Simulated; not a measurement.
## Sn on a Si site in Si, calculated

Computed with a plane-wave PAW code (scalar-relativistic, PAW set soft_2): PBE, no spin polarisation, 420 eV cutoff, k-mesh 2×2×2.

The relaxed host crystal (Kohn–Sham gap 0.61 eV):

```
Si
1.0
     0.00000    2.73505    2.73505
     2.73505    0.00000    2.73505
     2.73505    2.73505    0.00000
Si
2
Direct
  0.25000 0.25000 0.25000
  0.00000 0.00000 0.00000
```

Supercell of 54 atoms, rows of the matrix [[0,-3,3],[0,0,3],[-3,0,3]] times the cell vectors; Sn on a Si site at (0.250, 0.250, 0.250) in fractions of the cell above. Atoms are relaxed at the host's cell.

Distances from the Sn atom (Å), by shell of the perfect crystal:

```
shell  perfect crystal  relaxed, charge 0
 4 Si             2.37               2.53
12 Si             3.87               3.90
12 Si             4.54               4.54
```

| charge | gap of the cell on the mesh (eV) | carriers |
| --- | --- | --- |
| 0 | 0.67 | none in the bands |

On this mesh the host's own supercell has a gap of 0.75 eV.

Formation energy of the neutral defect: 0.70 eV, taking atoms from and to the elements' standard states (no corrections for gases), so it belongs to those chemical potentials alone.

Relaxed cell at charge 0:

```
Si Sn_Si charge 0
1.0
     0.0000    8.2051   -8.2051
     8.2051    8.2051    0.0000
     8.2051    0.0000   -8.2051
Sn Si
1 53
Direct
  0.5833 0.2500 0.5833
  0.5833 0.5857 0.5833
  0.5833 0.9143 0.5833
  0.2476 0.2500 0.5833
  0.2476 0.5857 0.5833
  0.2499 0.9166 0.5835
  0.9190 0.2500 0.5833
  0.9167 0.5834 0.5833
  0.9190 0.9143 0.5833
  0.5833 0.2500 0.2476
  0.5833 0.5857 0.2476
  0.5835 0.9166 0.2499
  0.2499 0.2502 0.2499
  0.2499 0.5834 0.2499
  0.2499 0.9166 0.2499
  0.9190 0.2500 0.2476
  0.9168 0.5834 0.2499
  0.9168 0.9166 0.2499
  0.5833 0.2500 0.9190
  0.5833 0.5834 0.9167
  0.5833 0.9143 0.9190
  0.2476 0.2500 0.9190
  0.2499 0.5834 0.9168
  0.2499 0.9166 0.9168
  0.9167 0.2499 0.9167
  0.9167 0.5834 0.9167
  0.9168 0.9166 0.9168
  0.6723 0.3389 0.6723
  0.6666 0.6667 0.6666
  0.6723 0.9832 0.6723
  0.3165 0.3389 0.6723
  0.3333 0.6665 0.6669
  0.3333 0.0000 0.6669
  0.0001 0.3333 0.6666
  0.0001 0.6667 0.6666
  0.9998 0.0000 0.6669
  0.6723 0.3389 0.3165
  0.6669 0.6665 0.3333
  0.6669 0.0000 0.3333
  0.3333 0.3336 0.3333
  0.3333 0.6665 0.3333
  0.3333 0.0000 0.3333
  0.9998 0.3336 0.3333
  0.0000 0.6667 0.3333
  0.9998 0.0000 0.3333
  0.6666 0.3333 0.0001
  0.6666 0.6667 0.0001
  0.6669 0.0000 0.9998
  0.3333 0.3336 0.9998
  0.3333 0.6667 0.0000
  0.3333 0.0000 0.9998
  0.0001 0.3333 0.0001
  0.0000 0.6667 0.0000
  0.0000 0.0000 0.0000
```

Caveats: semilocal functionals make gaps too small, which shifts levels too; small supercell, so energies and levels can be off by tenths of an eV; the atoms kept the symmetry of the start, so a distorted state could lie lower.

Run times: 4 of the runs behind this (inputs of 2 to 54 atoms) took 3.1 to 65 s of wall time each, on 8 threads of AMD EPYC (Zen 3). For example: PBE cell relaxation (2 atoms), 3.7 s; PBE single point (54 atoms), 12 s; PBE relaxation (54 atoms), 65 s. Launch command: `dft run input.yaml --threads 8 --pin off --max-ram 16384MiB --backend cpu --events-out ev --progress --plain --runs-dir out`. This isn't a like-for-like benchmark. The machines were shared with other jobs. The program was a development build.
